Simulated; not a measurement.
# What DFT gives for MgSe (P6_3mc)

The conventional cell has a = 4.219 Å, b = 4.219 Å, c = 6.785 Å, α = 90.00°, β = 90.00°, γ = 120.00°. Mg (atom 1) is surrounded by 4 Se at 2.57 to 2.58 Å. Se (atom 3) has 4 Mg at 2.57 to 2.58 Å as nearest neighbours.

The structure is one entry of a database and needn't be the stable phase. The program runs use the cell relaxed by PAW under their functional.

Question: What are its gap and electron mass? (PBEsol, all-electron LAPW, scalar-relativistic; a = 4.219, c = 6.785 Å; k mesh 6×6×4, fixed occupations, basis error target 1 meV/atom)

Answer: Kohn-Sham band edges (the gap between refined extrema, the direct gap on the fine mesh): gap = 2.52 eV, least direct gap = 2.52 eV, electron conductivity mass = 0.186 mₑ, ε∞ without local fields (PAW) = 5.24.

Question: How stiff is it? (PBEsol, all-electron LAPW, scalar-relativistic; a = 4.219, c = 6.785 Å; k mesh 6×6×4, strains of ±0.008, fixed occupations, basis error target 1 meV/atom)

Answer: Elastic moduli (Hill averages, relaxed ions; θ_D from sound speeds over directions): B = 47.5 GPa, G = 14.6 GPa, C11 = 68.9 GPa, C33 = 67.8 GPa, C44 = 13.8 GPa, ν = 0.361, θ_D = 238 K.

Question: How does it vibrate? (PBEsol, all-electron LAPW, scalar-relativistic; a = 4.220, c = 6.785 Å; k mesh 6×6×4, fixed occupations, basis error target 1 meV/atom; q mesh 1×1×1)

Answer: Harmonic phonons by finite displacements (no LO-TO term; negative means unstable): highest mode = 288 cm⁻¹, lowest optical at Γ = 54.1 cm⁻¹.

Question: How does it screen a field? (PBEsol, PAW on the program's default frozen-core files (fitted under PBE), scalar-relativistic; a = 4.220, c = 6.785 Å; k mesh 6×6×4, fixed occupations, cutoff 420 eV)

Answer: Dielectric response and Born charges by linear response (direction means): ε∞ = 4.75, largest |Z*| = 1.90 e, ε₀ = 7.3.

Question: How much do local fields and the kernel change ε∞?

Answer: From 5.24 (independent particles) to 4.75 (linear response), -9 %. The two sums use different k meshes, so a part of a few per cent can be the mesh's.

Limits of these numbers: no spin-orbit coupling on heavy atoms (band edges); semilocal gaps are low, and light masses and ε∞ follow the gap (band edges); constants at zero field, no piezoelectric stiffening (moduli); zone-boundary modes aren't tested (phonons, field response); frozen-core PAW files fitted under PBE, their cores solved anew for the functional of the run (field response); field response not resolved by the mesh (field response); semilocal gaps are low, so ε∞ comes out large.

Time and hardware: 6 of the runs behind this needed 13 s to 9.3 min of wall time each (median 3.3 min), on 1 to 2 threads of various Arm Neoverse and Intel Xeon processors. For example: PBEsol band structure (2 runs, 4 atoms), 1.8 to 2.1 min each on 2 threads; PBEsol phonon run (2 runs), 4.4 to 4.7 min each on one thread; PBEsol elastic-constant run (4 atoms), 9.3 min on 2 threads. Launch command of the longest: `dft run input.yaml --threads 2 --pin off --max-ram 5120MiB --backend cpu --events-out ev --progress --plain --runs-dir out`. The times give a sense of scale, and aren't a controlled comparison. The hosts were shared, so the times are rough. The program was a development build.
